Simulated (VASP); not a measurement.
Crystal: LaNi2As2.

```xyz
5
Lattice="-2.0553 2.0553 5.0182 2.0553 -2.0553 5.0182 2.0553 2.0553 -5.0182" Properties=species:S:1:pos:R:3 pbc="T T T"
La    0.0000    0.0000    0.0000
Ni    2.0553    0.0000    2.5091
Ni    0.0000    2.0553    2.5091
As    0.0000    0.0000    6.4049
As    0.0000    0.0000    3.6316
```

The cell is a database's computed one.

- Program: VASP 6.6.1
- Task: relaxation of cell and atoms
- Functional: PBEsol
- Potentials or basis: VASP PAW PBE potentials, release 64 (La, Ni, As)
- Cutoff: 600 eV
- k mesh: 12 × 12 × 12
- Occupations: gaussian, width 0.1 eV
- Spin: no spin polarisation

At the start: pressure -0.7 GPa; volume 16.96 Å³/atom.

Task: Where does the relaxation end?

Result: Over 15 steps the energy falls by 3.3 meV/atom and the volume is 16.74 Å³/atom (-1.3 %); space group I4/mmm (No. 139, to 0.05 Å).

The path:
| step | energy change (eV) | largest force (eV/Å) | pressure (GPa) | volume (Å³) |
| --- | --- | --- | --- | --- |
| 1 | 0.0000 | 0.3444 | -0.70 | 84.80 |
| 2 | -0.0112 | 0.2384 | 0.21 | 83.89 |
| 3 | -0.0135 | 0.1276 | 1.08 | 83.11 |
| 4 | -0.0146 | 0.1569 | -0.29 | 83.72 |
| 5 | -0.0162 | 0.0331 | 0.30 | 83.45 |
| 6 | -0.0166 | 0.0060 | -0.04 | 83.72 |
| 7 | -0.0166 | 0.0063 | -0.03 | 83.71 |
| 8 | -0.0166 | 0.0068 | -0.03 | 83.71 |
| 9 | -0.0165 | 0.0199 | 0.15 | 83.58 |
| 10 | -0.0166 | 0.0074 | -0.05 | 83.70 |
| 11 | -0.0165 | 0.0136 | 0.07 | 83.64 |
| 12 | -0.0166 | 0.0080 | -0.02 | 83.70 |
| 13 | -0.0166 | 0.0017 | 0.02 | 83.68 |
| 14 | -0.0166 | 0.0021 | 0.03 | 83.67 |
| 15 | -0.0166 | 0.0019 | -0.01 | 83.70 |

Final structure:
```
La Ni As
1.0
    -2.05058    2.05058    4.97650
     2.05058   -2.05058    4.97650
     2.05058    2.05058   -4.97650
La Ni As
1 2 2
Direct
  0.00000 0.00000 0.00000
  0.25000 0.75000 0.50000
  0.75000 0.25000 0.50000
  0.63442 0.63442 0.00000
  0.36558 0.36558 0.00000
```

Caveat: the PAW data sets were made with another functional, which shifts forces and pressure a little.

Run time: the PBEsol cell relaxation behind this (5 atoms in its input) took 89 min of wall time on one MPI rank of Intel Xeon Platinum 8488C (Sapphire Rapids). The command was `mpirun -np 1 vasp_std > vasp.out`. The host was shared, so the time is rough.
